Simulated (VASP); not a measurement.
MgCN2:

```
Mg N C
1.0
     1.63004    0.94111    4.71568
    -1.63004    0.94111    4.71568
     0.00000   -1.88221    4.71568
Mg N C
1 2 1
Direct
  0.00000 0.00000 0.00000
  0.58660 0.58660 0.58660
  0.41340 0.41340 0.41340
  0.50000 0.50000 0.50000
```

The cell comes from a database or a generator and needn't be the stable form of this composition.

```yaml
Program: VASP 6.6.1
Task: single point
Functional: PBE
Potentials_or_basis: VASP PAW PBE potentials, release 64 (Mg, N, C)
Cutoff: 520 eV
k_mesh: 10 × 10 × 10
Occupations: fermi-dirac, width 0.05 eV
Spin: no spin polarisation
```

On this cell: pressure 3.7 GPa; largest force 0.503 eV/Å; band gap on the k mesh 3.76 eV, indirect (least direct gap 4.71 eV).

The same run follows on a disturbed copy (atoms moved at random, drawn with an rms of 0.05 Å):

```xyz
4
Lattice="1.6300 0.9411 4.7157 -1.6300 0.9411 4.7157 0.0000 -1.8822 4.7157" Properties=species:S:1:pos:R:3 pbc="T T T"
Mg    0.0003   -0.0282    0.0186
N     0.0223    0.0454    8.2487
N    -0.0234   -0.0072    5.8444
C    -0.0193   -0.0037    7.0666
```

Task: What changes?

Result: The energy moves by +28.5 meV/atom; pressure 9.1 GPa; largest force 4.287 eV/Å; band gap on the k mesh 3.73 eV, indirect (least direct gap 4.65 eV).

Forces in eV/Å, atoms in the order of the input:
```
Mg  -0.049  0.209 -0.042
N   -0.041 -0.162  4.284
N   -0.044 -0.196 -1.409
C    0.133  0.150 -2.832
```

Stress tensor (GPa, compression positive):
```
 1.47  0.01  1.36
 0.01  1.19  1.49
 1.36  1.49 24.72
```

Caveats: the standard files for N, O and F lose accuracy on very short bonds.

A k mesh can miss the band edges.

Timing: of two timed runs behind this (PBE single point; inputs of 4 atoms), the shorter needed 95 s of wall time and the longer 8.2 min, on one MPI rank of Intel Xeon Platinum 8559C (Emerald Rapids). Launch command: `mpirun -np 1 vasp_std > vasp.out`. The hosts were shared with other jobs, which can slow a run.
